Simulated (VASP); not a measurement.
Set up this calculation in VASP 6.6.1, as an ASE script.

```yaml
Task: relaxation of cell and atoms
Functional: r2SCAN
Dispersion: D4
Potentials_or_basis: VASP PAW PBE potentials, release 64 (Sb, Sn_d)
Cutoff: 600 eV
k_mesh: 8 × 8 × 8
Occupations: fermi-dirac, width 0.05 eV
Spin: no spin polarisation
Optimiser: BFGS
Further_INCAR_settings: ALGO = Normal; EDIFF = 1.00e-06
```

The structure of SnSb lies in POSCAR:

```
SnSb
1.0
    0.0000000000      3.2111684805      3.2111684805
    3.2111684805      0.0000000000      3.2111684805
    3.2111684805      3.2111684805      0.0000000000
Sb Sn
1 1
Direct
    0.5000000000      0.5000000000      0.5000000000
    0.0000000000      0.0000000000      0.0000000000
```

Measurements of this composition are mostly on another form, of space group No. 166.

The cell isn't the ideal one: volume scaled by 1.15.

The input as run:

run.py

```python
from ase.calculators.vasp import Vasp
from ase.filters import FrechetCellFilter
from ase.io import read
from ase.optimize import BFGS

atoms = read('POSCAR')
calc = Vasp(
    directory='calc',
    xc='r2scan',
    pp='PBE',
    setups='recommended',
    prec='Accurate',
    encut=600,
    ediff=1e-06,
    ismear=-1,
    sigma=0.05,
    lreal=False,
    lasph=True,
    nelm=80,
    algo='Normal',
    isif=2,
    lwave=False,
    lcharg=False,
    lmixtau=True,
    ivdw=13,
    vdw_s6=1.0,
    vdw_s8=0.6018749,
    vdw_a1=0.51559235,
    vdw_a2=5.77342911,
    kpts=[8, 8, 8],
    gamma=True,
)
atoms.calc = calc
opt = BFGS(FrechetCellFilter(atoms), trajectory='relax.traj')
converged = opt.run(fmax=0.01, steps=40)
print('converged:', converged)

print('energy (eV):', atoms.get_potential_energy())
print('free energy (eV):', atoms.get_potential_energy(force_consistent=True))
print('forces (eV/A):')
print(atoms.get_forces())
print('stress (eV/A^3, Voigt):', atoms.get_stress())
print('Fermi level (eV):', calc.get_fermi_level())
print('cell (A, degrees):', atoms.cell.cellpar())
print('volume (A^3):', atoms.get_volume())
print('scaled positions:')
print(atoms.get_scaled_positions())
```

Potentials or basis: VASP PAW PBE potentials, release 64 (Sb, Sn_d).

Command:

```sh
$ python run.py
```

Results of the run:

The relaxed volume is 28.45 Å³/atom. The relaxed cell is a = 4.317 Å, b = 4.317 Å, c = 4.317 Å, α = 60.00°, β = 60.00°, γ = 60.00°, the space group after relaxing (to 0.05 Å) is Fm-3m (No. 225) and the energy gained by relaxing is 102.9 meV/atom. The ionic steps are 6 and the pressure after relaxing is 0.0 GPa. The band gap on the k mesh is none (metal or under the smearing width) and the dispersion energy per atom is -0.155 eV.

Caveat: the PAW data sets were made with another functional, which shifts forces and pressure a little; pairwise dispersion overbinds metals, which lowers pressure and volume.

Run time: 8.7 min on 1 thread of Intel(R) Xeon(R) Platinum 8488C (Sapphire Rapids), with other jobs on the host, peak memory 0.23 GiB.
